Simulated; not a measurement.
# AgF: a single-point run

Aim: a sound single-point run of AgF. The structure is shown as the input types it.

Method: density functional or hybrid calculation with the settings of its input, plane waves (as first typed).

3 further runs of the same task are left out: 3 that didn't finish.

## 1. The starting structure

The structure is cubic, space group Fm-3m (No. 225). Conventional cell: a = 4.885 Å, b = 4.885 Å, c = 4.885 Å, α = 90.00°, β = 90.00°, γ = 90.00°. Ag (site symmetry m-3m) is surrounded by 6 F at 2.44 Å. F (site symmetry m-3m) is surrounded by 6 Ag at 2.44 Å.

Structure file:

```cif
data_structure
_symmetry_space_group_name_H-M 'Fm-3m'
_symmetry_Int_Tables_number 225
_cell_length_a 4.8852
_cell_length_b 4.8852
_cell_length_c 4.8852
_cell_angle_alpha 90.000
_cell_angle_beta 90.000
_cell_angle_gamma 90.000
_cell_volume 116.59
loop_
_atom_site_label
_atom_site_type_symbol
_atom_site_symmetry_multiplicity
_atom_site_Wyckoff_symbol
_atom_site_fract_x
_atom_site_fract_y
_atom_site_fract_z
_atom_site_occupancy
Ag1 Ag 4 a 0.00000 0.00000 0.00000 1
F1 F 4 b 0.50000 0.00000 0.00000 1
```

## 2. The calculation

input.yaml

```yaml
crystal:
  lattice:
    - [0.0, 2.4426225265, 2.4426225265]
    - [2.4426225265, 0.0, 2.4426225265]
    - [2.4426225265, 2.4426225265, 0.0]
  atoms:
    - { symbol: Ag, position: [0.0, 0.0, 0.0] }
    - { symbol: F, position: [0.5, 0.5, 0.5] }
kpoints:
  mp_grid: { grid: [6, 6, 6] }
hamiltonian:
  xc: pbe
scf:
  occupations: { method: cold, width: 4 }
  n_extra_bands: 4
output:
  forces: true
  stress: true
  eigenvalues: true
```

Launch:

```
> dft run input.yaml --threads 4 --pin off --max-ram 3686MiB --backend cpu --events-out ev --progress --plain --runs-dir out
```

**Question.** How will this run end, and is anything wrong with its input?

This run ends as converged. That alone doesn't make the input a sound one.

In the input, scf.occupations.method is cold; scf.occupations.width is 4. A smearing this wide moves electrons out of filled levels into empty ones.

The test: set scf.occupations.method to fermi_dirac and scf.occupations.width to 0.02.

Timing: of two timed runs behind this (inputs of 2 atoms), the shorter took 0.25 s of wall time and the longer 0.28 s, on 4 threads of Arm Neoverse V2. Of these: PBE single point, 0.25 s. The hosts were shared, so the times are rough. The program was a development build.
